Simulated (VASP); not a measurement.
Set up this calculation in VASP 6.6.1, as the native input.

```
Task                   : single point
Functional             : PBE
Potentials or basis    : VASP PAW PBE potentials, release 64 (Cs_sv, H)
Cutoff                 : 520 eV
k mesh                 : 8 × 8 × 8
Occupations            : fermi-dirac, width 0.02 eV
Spin                   : no spin polarisation
Dipole correction      : no
Further INCAR settings : ALGO = Normal; EDIFF = 1e-06; NBANDS = 12
```

The structure of CsH lies in POSCAR:

```
CsH
1.0
    0.0000000000      3.1234741258      3.1234741258
    3.1234741258      0.0000000000      3.1234741258
    3.1234741258      3.1234741258      0.0000000000
Cs H
1 1
Direct
    0.0000000000      0.0000000000      0.0000000000
    0.5000000000      0.5000000000      0.5000000000
```

The cell isn't the ideal one: volume scaled by 0.9405.

These files were run (other wordings do the same):

INCAR

```
PREC = Accurate ; ENCUT = 520
EDIFF = 1E-6 ; ISMEAR = -1
SIGMA = 0.02 ; LREAL = F
LASPH = T ; NELM = 80
ALGO = Normal ; ISIF = 2
LWAVE = F ; LCHARG = F
GGA = PE ; NBANDS = 12
```

KPOINTS

```
regular mesh
0
Gamma
  8 8 8
```

Potentials or basis: VASP PAW PBE potentials, release 64 (Cs_sv, H).

The run is started by

```bash
$ cat potpaw_PBE.64/Cs_sv/POTCAR potpaw_PBE.64/H/POTCAR > POTCAR
$ mpirun -np 1 vasp_std > vasp.out
```

It gave:

- Pressure: 1.0 GPa
- Band gap on the k mesh: 2.24 eV, direct

Caveat: spin-orbit coupling is left out, which moves the levels of the heavy elements.

Wall time 23 s on 1 thread of Intel(R) Xeon(R) Platinum 8259CL CPU @ 2.50GHz (Skylake/Cascade Lake), on a shared host, peak memory 0.2 GiB.
